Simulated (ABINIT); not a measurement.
The system is Cd2SeS.

```
CELL_PARAMETERS angstrom
4.29765 0.00000 0.00000
-2.14883 3.72188 0.00000
0.00000 0.00000 7.00787
ATOMIC_POSITIONS crystal
Cd 0.33333 0.66667 0.00964
Cd 0.00000 0.00000 0.49023
Se 0.33333 0.66667 0.62575
S 0.00000 0.00000 0.12238
```

The cell comes from a database or a generator and needn't be the stable form of this composition.

| Quantity | Value |
| --- | --- |
| Program | ABINIT 10.8.3 (patched build) |
| Task | relaxation of cell and atoms |
| Functional | PBEsol |
| Potentials or basis | JTH PAW PBE v2.0 |
| Cutoff | 599 eV |
| k mesh | 6 × 6 × 3 |
| Occupations | fermi-dirac, width 0.05 eV |
| Spin | no spin polarisation |

At the start: pressure -2.9 GPa; volume 28.02 Å³/atom.

Q: How do energy, volume and symmetry change on relaxing?

A: Over 8 steps the energy falls by 15.2 meV/atom and the volume is 26.42 Å³/atom (-5.7 %); space group P3m1 (No. 156, to 0.05 Å).

Step by step:
```tsv
step	energy change (eV)	largest force (eV/Å)	pressure (GPa)	volume (Å³)
1	0.0000	0.0334	-2.87	112.09
2	-0.0165	0.0348	-2.49	111.11
3	-0.0600	0.0519	0.26	105.24
4	-0.0605	0.0436	-0.01	105.75
5	-0.0606	0.0400	-0.01	105.75
6	-0.0609	0.0080	0.00	105.69
7	-0.0609	0.0067	0.00	105.68
8	-0.0610	0.0032	0.01	105.67
```

Final structure:
```
Cd Se S
1.0
     4.21279    0.00000    0.00000
    -2.10639    3.64838    0.00000
     0.00000    0.00000    6.87498
Cd Se S
2 1 1
Direct
  0.33333 0.66667 0.01082
  0.00000 0.00000 0.48883
  0.33333 0.66667 0.62677
  0.00000 0.00000 0.12158
```

Caveat: the PAW data sets were made with another functional, which shifts forces and pressure a little.

Time and hardware: the PBEsol cell relaxation behind this (4 atoms in its input) took 14 min (wall time) on one thread of Arm Neoverse V2. The command was `abinit run.abi > log 2>&1`. The host was shared with other jobs, which can slow a run.
